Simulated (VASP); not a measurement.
# CuCl (R3m) in VASP: a series of runs

The runs below take CuCl through single point, with PBE, r2SCAN.

Program: VASP 6.6.1. These are calculated values, not measurements. Logs are shortened: lines on timing, memory, paths and dates and some standing lists are left out, and cuts for length are marked.

## Step 1: Starting point

The structure is trigonal, space group R3m (No. 160). The conventional cell has a = 3.811 Å, b = 3.811 Å, c = 9.163 Å, α = 90.00°, β = 90.00°, γ = 120.00°. Around Cu (site symmetry 3m) lie 4 Cl at 2.31 to 2.34 Å. Cl (site symmetry 3m) is surrounded by 4 Cu at 2.31 to 2.34 Å.

The cell is a database's computed one.

## Step 2: Single point, PBE, collinear spin, typed start

The input, INCAR:

```
SYSTEM = CuCl
PREC = Accurate
ENCUT = 520
EDIFF = 1E-6
ISMEAR = 0
SIGMA = 0.1
LREAL = .FALSE.
LASPH = .TRUE.
NELM = 150
ALGO = Fast
ISIF = 2
LWAVE = .FALSE.
LCHARG = .FALSE.
ISPIN = 2
MAGMOM = 1 0
LORBIT = 11
LMAXMIX = 4
GGA = PE
NBANDS = 20
```

The input, KPOINTS:

```
regular mesh
0
G
  6 6 6
  0 0 0
```

The input, POSCAR:

```
CuCl
1.0
    1.9052976451      1.1000241083      3.0543332198
   -1.9052976451      1.1000241083      3.0543332198
    0.0000000000     -2.2000482165      3.0543332198
Cu Cl
1 1
Direct
    0.0113060300      0.0113060300      0.0113060300
    0.7556926400      0.7556926400      0.7556926400
```

Potentials or basis: VASP PAW PBE potentials, release 64 (Cu, Cl).

Run with:

```sh
$ cat potpaw_PBE.64/Cu/POTCAR potpaw_PBE.64/Cl/POTCAR > POTCAR
$ mpirun -np 1 vasp_std > vasp.out
```

OUTCAR:

```text
SYSTEM = CuCl
   PREC = Accurate
   ENCUT = 520
   EDIFF = 1E-6
   ISMEAR = 0
   LREAL = .FALSE.
   LASPH = .TRUE.
   NELM = 150
   ISIF = 2
   ISPIN = 2
   LORBIT = 11
   GGA = PE

 ion  position               nearest neighbor table
   1  0.011  0.011  0.011-   2 2.31   2 2.31   2 2.31   2 2.34
   2  0.756  0.756  0.756-   1 2.31   1 2.31   1 2.31   1 2.34

  LATTYP: Found a trigonal (rhomboedric) cell.
 ALAT       =     3.7641949435
 COS(alpha) =     0.4875972604

  Lattice vectors:

 A1 = (   1.9052976451,   1.1000241083,   3.0543332198)
 A2 = (  -1.9052976451,   1.1000241083,   3.0543332198)
 A3 = (   0.0000000000,  -2.2000482165,   3.0543332198)

Analysis of symmetry for initial positions (statically):
=====================================================================
 Subroutine PRICEL returns:
 Original cell was already a primitive cell.

 Routine SETGRP: Setting up the symmetry group for a
 trigonal (rhombohedral) supercell.

 Subroutine GETGRP returns: Found  6 space group operations
 (whereof  6 operations were pure point group operations)
 out of a pool of 12 trial point group operations.

The static configuration has the point symmetry C_3v.

Analysis of symmetry for dynamics (positions and initial velocities):
=====================================================================
 Subroutine PRICEL returns:
 Original cell was already a primitive cell.

 Routine SETGRP: Setting up the symmetry group for a
 trigonal (rhombohedral) supercell.

 Subroutine GETGRP returns: Found  6 space group operations
 (whereof  6 operations were pure point group operations)
 out of a pool of 12 trial point group operations.

The dynamic configuration has the point symmetry C_3v.

Analysis of structural, dynamic, and magnetic symmetry:
=====================================================================
 Subroutine PRICEL returns:
 Original cell was already a primitive cell.

 Routine SETGRP: Setting up the symmetry group for a
 trigonal (rhombohedral) supercell.

 Subroutine GETGRP returns: Found  6 space group operations
 (whereof  6 operations were pure point group operations)
 out of a pool of 12 trial point group operations.

The overall configuration has the point symmetry C_3v.

 Subroutine INISYM returns: Found  6 space group operations
 (whereof  6 operations are pure point group operations),
 and found     1 'primitive' translations

----------------------------------------------------------------------------------------

                                     Primitive cell

  volume of cell :      38.4090

  direct lattice vectors                    reciprocal lattice vectors
     1.905297645  1.100024108  3.054333220     0.262426189  0.151511831  0.109134567
    -1.905297645  1.100024108  3.054333220    -0.262426189  0.151511831  0.109134567
     0.000000000 -2.200048216  3.054333220     0.000000000 -0.303023662  0.109134567

  length of vectors
     3.764194944  3.764194944  3.764194943     0.322077154  0.322077154  0.322077154

  position of ions in fractional coordinates (direct lattice)
     0.011306030  0.011306030  0.011306030
     0.755692640  0.755692640  0.755692640

  ion indices of the primitive-cell ions
   primitive index   ion index
                 1           1
                 2           2

----------------------------------------------------------------------------------------

 KPOINTS: regular mesh

Automatic generation of k-mesh.
 Grid dimensions read from file:
 generate k-points for:    6    6    6

 Generating k-lattice:

  Cartesian coordinates                     Fractional coordinates (reciprocal lattice)
     0.043737698  0.025251972  0.018189094     0.166666667  0.000000000 -0.000000000
    -0.043737698  0.025251972  0.018189094     0.000000000  0.166666667 -0.000000000
     0.000000000 -0.050503944  0.018189094    -0.000000000 -0.000000000  0.166666667

  Length of vectors
     0.053679526  0.053679526  0.053679526

  Shift w.r.t. Gamma in fractional coordinates (k-lattice)
     0.000000000  0.000000000  0.000000000

 Subroutine IBZKPT returns following result:
 ===========================================

 Found     32 irreducible k-points:

 Following reciprocal coordinates:
            Coordinates               Weight
  0.000000  0.000000  0.000000      1.000000
  0.166667  0.000000 -0.000000      6.000000
  0.333333 -0.000000 -0.000000      6.000000
  0.500000 -0.000000 -0.000000      3.000000
  0.166667  0.166667 -0.000000      6.000000
  0.333333  0.166667 -0.000000     12.000000
[... 16 lines left out ...]
  0.500000  0.500000  0.166667      6.000000
 -0.333333  0.500000  0.166667     12.000000
 [... further k-points ...]
   k-points           NKPTS =     32   k-points in BZ     NKDIM =     32   number of bands    NBANDS=     20
   number of dos      NEDOS =    301   number of ions     NIONS =      2
   total plane-waves  NPLWV =  21952
   dimension x,y,z NGX =    28 NGY =   28 NGZ =   28
   dimension x,y,z NGXF=    56 NGYF=   56 NGZF=   56
   ions per type =               1   1
   NGX,Y,Z   is equivalent  to a cutoff of  12.37, 12.37, 12.37 a.u.
   NGXF,Y,Z  is equivalent  to a cutoff of  24.73, 24.73, 24.73 a.u.
 SYSTEM =  CuCl
   PREC   = accura    normal or accurate (medium, high low for compatibility)
   ISTART =      0    job   : 0-new  1-cont  2-samecut
   ICHARG =      2    charge: 1-file 2-atom 10-const
   ISPIN  =      2    spin polarized calculation?
   LNONCOLLINEAR =      F non collinear calculations
   LSORBIT =      F    spin-orbit coupling
   LASPH  =      T    aspherical Exc in radial PAW
   ENCUT  =  520.0 eV  38.22 Ry    6.18 a.u.   7.00  7.00  7.00*2*pi/ulx,y,z
   NELM   =    150;   NELMIN=  2; NELMDL= -5     # of ELM steps
   EDIFF  = 0.1E-05   stopping-criterion for ELM
   LREAL  =      F    real-space projection
   EDIFFG = 0.1E-04   stopping-criterion for IOM
   NSW    =      0    number of steps for IOM
   IBRION =     -1    ionic relax: 0-MD 1-quasi-New 2-CG
   NFREE  =      0    steps in history (QN), initial steepest desc. (CG)
   ISIF   =      2    stress and relaxation
   ISYM   =      2    0-nonsym 1-usesym 2-fastsym
   POTIM  = 0.5000    time-step for ionic-motion
   TEBEG  =    0.0;   TEEND  =   0.0 temperature during run
   PSTRESS=    0.0 pullay stress
   NELECT =      18.0000    total number of electrons
   NUPDOWN=      -1.0000    fix difference up-down
   EMIN   =  10.00;   EMAX   =-10.00  energy-range for DOS
   EFERMI =   0.00;   METHOD = LEGACY
   ISMEAR =     0;   SIGMA  =   0.10  broadening in eV -4-tet -1-fermi 0-gaus
   EFERMI_NEDOS =   21; number of points for ismear=-14 and -15
   IALGO  =     68    algorithm
   IMIX   =      4    mixing-type and parameters
     AMIX     =   0.40;   BMIX     =  1.00
     AMIX_MAG =   1.60;   BMIX_MAG =  1.00
  volume/ion in A,a.u.               =      19.20       129.60
  Fermi-wavevector in a.u.,A,eV,Ry     =   1.271612  2.402999 22.000596  1.616998
  Thomas-Fermi vector in A             =   2.404536
   LORBIT       =     11    0 simple, 1 ext, 2 COOP (PROOUT), +10 PAW based schemes
   GGA     = PE    functional components
   LHFCALC =     F    Hartree Fock is set to
   AEXX    =    0.0000 exact exchange contribution
   IVDW    =     0    specifies the selected vdW correction
   LEPSILON=     F    determine dielectric tensor
   LRPA    =     F    only Hartree local field effects (RPA)
 spin polarized calculation
 RMM-DIIS sequential band-by-band and
 Gauss-broadening in eV      SIGMA  =   0.10
  energy-cutoff  :      520.00
  volume of cell :       38.41
 maximum number of plane-waves:      1054
   NGX = 13   NGY = 13   NGZ = 13

 number of electron      18.0000001 magnetization       0.0005903

 number of electron      18.0000001 magnetization      -0.0000240

 Free energy of the ion-electron system (eV)
  ---------------------------------------------------
  ext. energy  EPLUGINS =         0.00000000
  ---------------------------------------------------
  free energy    TOTEN  =        -6.33029121 eV

  energy without entropy =       -6.33029107  energy(sigma->0) =       -6.33029114

 E-fermi :   4.5180     XC(G=0):  -9.5682

 val. band max:        4.2192938519   @ k =   0.0000   0.0000   0.0000
 cond. band min:       4.8053960367   @ k =   0.0000   0.0000   0.0000
 fundamental gap:      0.5861021848
 Fermi energy:         4.5179822849

 spin component 1

 k-point     1 :       0.0000    0.0000    0.0000
  band No.  band energies     occupation
      1     -12.9982      1.00000
      2      -0.9243      1.00000
      3      -0.9243      1.00000
      4      -0.7627      1.00000
      5       2.6182      1.00000
      6       2.6182      1.00000
[... 12 lines left out ...]
     19      18.9293      0.00000
     20      21.6703      0.00000

 k-point     2 :       0.1667    0.0000   -0.0000
  band No.  band energies     occupation
      1     -12.8858      1.00000
      2      -1.4128      1.00000
      3      -0.9041      1.00000
      4      -0.7756      1.00000
      5       2.6002      1.00000
      6       2.6084      1.00000
[... 12 lines left out ...]
     19      20.8268      0.00000
     20      24.1378      0.00000
[... 465 lines left out ...]
      3      -1.2094      1.00000
      4      -1.0253      1.00000
      5       2.4380      1.00000
      6       2.7617      1.00000
[... 12 lines left out ...]
     19      21.9652      0.00000
     20      25.0557      0.00000

 k-point    24 :      -0.3333    0.5000    0.1667
  band No.  band energies     occupation
      1     -12.3555      1.00000
      2      -2.2552      1.00000
      3      -1.4480      1.00000
      4      -1.0499      1.00000
      5       2.4257      1.00000
      6       2.5553      1.00000
[... 12 lines left out ...]
     19      23.2157      0.00000
     20      25.0988      0.00000

 [... further k-points ...]

 spin component 2

 k-point     1 :       0.0000    0.0000    0.0000
  band No.  band energies     occupation
      1     -12.9983      1.00000
      2      -0.9243      1.00000
      3      -0.9243      1.00000
      4      -0.7627      1.00000
      5       2.6181      1.00000
      6       2.6181      1.00000
[... 12 lines left out ...]
     19      18.9293      0.00000
     20      21.6701      0.00000

 k-point     2 :       0.1667    0.0000   -0.0000
  band No.  band energies     occupation
      1     -12.8859      1.00000
      2      -1.4128      1.00000
      3      -0.9041      1.00000
      4      -0.7756      1.00000
      5       2.6001      1.00000
      6       2.6083      1.00000
[... 12 lines left out ...]
     19      20.8267      0.00000
     20      24.1384      0.00000
[... 465 lines left out ...]
      3      -1.2094      1.00000
      4      -1.0253      1.00000
      5       2.4379      1.00000
      6       2.7617      1.00000
[... 12 lines left out ...]
     19      21.9651      0.00000
     20      25.0530      0.00000

 k-point    24 :      -0.3333    0.5000    0.1667
  band No.  band energies     occupation
      1     -12.3555      1.00000
      2      -2.2552      1.00000
      3      -1.4480      1.00000
      4      -1.0499      1.00000
      5       2.4257      1.00000
      6       2.5552      1.00000
[... 12 lines left out ...]
     19      23.2156      0.00000
     20      25.0951      0.00000

 [... further k-points ...]

------------------------ aborting loop because EDIFF is reached ----------------------------------------

  FORCE on cell =-STRESS in cart. coord.  units (eV):
  Direction    XX          YY          ZZ          XY          YZ          ZX
  --------------------------------------------------------------------------------------
  -------------------------------------------------------------------------------------
  Total        0.4852361      0.4852361      0.5379441      0.0000000      0.0000000      0.0000000
  in kB       20.2409528     20.2409528     22.4395966      0.0000000      0.0000000      0.0000000
  external PRESSURE =      20.9738340 kB  Pullay stress =       0.0000000 kB

 VOLUME and BASIS-vectors are now :
 -----------------------------------------------------------------------------
  energy-cutoff  :      520.00
  volume of cell :       38.41
      direct lattice vectors                 reciprocal lattice vectors
     1.905297645  1.100024108  3.054333220     0.262426189  0.151511831  0.109134567
    -1.905297645  1.100024108  3.054333220    -0.262426189  0.151511831  0.109134567
     0.000000000 -2.200048216  3.054333220     0.000000000 -0.303023662  0.109134567

 POSITION                                       TOTAL-FORCE (eV/Angst)
 -----------------------------------------------------------------------------------
      0.00000      0.00000      0.10360         0.000000     -0.000000     -0.019421
      0.00000      0.00000      6.92441         0.000000      0.000000      0.019421
 -----------------------------------------------------------------------------------
    total drift:                               -0.000000      0.000000      0.000687

  FREE ENERGIE OF THE ION-ELECTRON SYSTEM (eV)
  ---------------------------------------------------
  free  energy   TOTEN  =        -6.3302912097 eV

  energy  without entropy=       -6.3302910723  energy(sigma->0) =       -6.33029114

 total charge

# of ion       s       p       d       tot
------------------------------------------
    1        0.284   0.272   9.386   9.942
    2        1.585   3.512   0.000   5.098
--------------------------------------------------
tot          1.870   3.784   9.386  15.040

 magnetization (x)

# of ion       s       p       d       tot
------------------------------------------
    1       -0.000   0.000  -0.000  -0.000
    2       -0.000  -0.000   0.000  -0.000
--------------------------------------------------
tot         -0.000  -0.000  -0.000  -0.000
```

Run time: 46 s. Hardware: 1 thread of Intel Xeon Platinum 8259CL at 2.50GHz (Skylake/Cascade Lake), shared host; peak memory 0.19 GiB.

Results:

```yaml
Free_energy: -6.3303 eV
Pressure: 2.1 GPa
Largest_force: 0.019 eV/Å
Band_gap_on_the_k_mesh: 0.59 eV, direct
Net_moment: 0.00 μB per cell
Valence_electrons_inside_the_program's_atomic_spheres: Cu 9.94; Cl 5.10
```

Forces in eV/Å, atoms in the order of the input:
```
Cu   0.000  0.000 -0.019
Cl   0.000  0.000  0.019
```

Stress tensor (GPa, compression positive):
```
2.02 0.00 0.00
0.00 2.02 0.00
0.00 0.00 2.24
```

Levels at points of the mesh, in eV from the valence-band top:
Spin up:
```
           k point  band 5  band 6  band 7  band 8  band 9  band 10  band 11  band 12  band 13  band 14
(0.00, 0.00, 0.00)   -1.60   -1.60   -0.07    0.00    0.00     0.59     6.64     6.64     6.93    11.77
(0.50, 0.00, 0.00)   -1.55   -1.52   -1.47   -0.68   -0.60     2.98     6.87     7.19     7.27    12.09
(0.50, 0.50, 0.00)   -1.74   -1.48   -1.40   -1.20   -1.19     3.39     4.53     8.90    11.16    11.22
(0.50, 0.50, 0.50)   -1.51   -1.51   -1.42   -0.57   -0.57     2.82     6.97     7.02     7.02    12.01
```
Spin down:
```tsv
k point	band 6	band 7	band 8	band 9	band 10	band 11	band 12	band 13
(0.00, 0.00, 0.00)	-1.60	-0.07	0.00	0.00	0.59	6.64	6.64	6.93
(0.50, 0.00, 0.00)	-1.52	-1.47	-0.68	-0.60	2.98	6.87	7.19	7.27
(0.50, 0.50, 0.00)	-1.48	-1.40	-1.20	-1.19	3.39	4.53	8.90	11.16
(0.50, 0.50, 0.50)	-1.51	-1.42	-0.57	-0.57	2.82	6.97	7.02	7.02
```

As with any semilocal functional, this PBE gap is likely too small.

## Step 3: Single point, r2SCAN

POSCAR is that of step 2.

The input, INCAR.step1:

```
SYSTEM = CuCl
PREC = Accurate
ENCUT = 520
ISMEAR = 0
SIGMA = 0.1
LREAL = .False.
LASPH = .True.
NELM = 100
NBANDS = 16
GGA = PE
ALGO = Normal
EDIFF = 1E-4
LWAVE = .True.
LCHARG = .False.
```

The input, INCAR.step2:

```
SYSTEM = CuCl
PREC = Accurate
ENCUT = 520
EDIFF = 1E-6
ISMEAR = 0
SIGMA = 0.1
LREAL = .False.
LASPH = .True.
NELM = 100
ALGO = Normal
ISIF = 2
LWAVE = .False.
LCHARG = .False.
METAGGA = R2SCAN
LMIXTAU = .True.
NBANDS = 16
ISTART = 1
```

The input, KPOINTS:

```
regular mesh
0
Gamma
  3 3 3
  0 0 0
```

Potentials or basis: VASP PAW PBE potentials, release 64 (Cu, Cl).

Run with:

```sh
$ cat potpaw_PBE.64/Cu/POTCAR potpaw_PBE.64/Cl/POTCAR > POTCAR
$ cp INCAR.step1 INCAR
$ mpirun -np 1 vasp_std > vasp.out
$ cp INCAR.step2 INCAR
$ mpirun -np 1 vasp_std > vasp.out
```

Wall time 21 s (1 thread of Intel Xeon Platinum 8259CL at 2.50GHz (Skylake/Cascade Lake), shared host); peak memory 0.16 GiB.

It converged, with:

```
Free energy            : -17.8962 eV
Pressure               : 0.7 GPa
Largest force          : 0.015 eV/Å
Band gap on the k mesh : 0.93 eV, direct
```

Forces on the atoms (eV/Å):
```
Cu   0.000  0.000 -0.015
Cl   0.000  0.000  0.015
```

Stress tensor (GPa, compression positive):
```
0.63 0.00 0.00
0.00 0.63 0.00
0.00 0.00 0.90
```

Levels at points of the mesh, in eV from the valence-band top:
| k point | band 7 | band 8 | band 9 | band 10 | band 11 | band 12 |
| --- | --- | --- | --- | --- | --- | --- |
| (0.00, 0.00, 0.00) | -0.08 | 0.00 | 0.00 | 0.93 | 7.08 | 7.08 |

Caveat: the k mesh is coarse (spacing up to 0.67 Å⁻¹), so the values aren't converged; the PAW data sets were made with another functional, which shifts forces and pressure a little. r2SCAN opens gaps a little over a GGA but as a rule still falls short of measured ones.
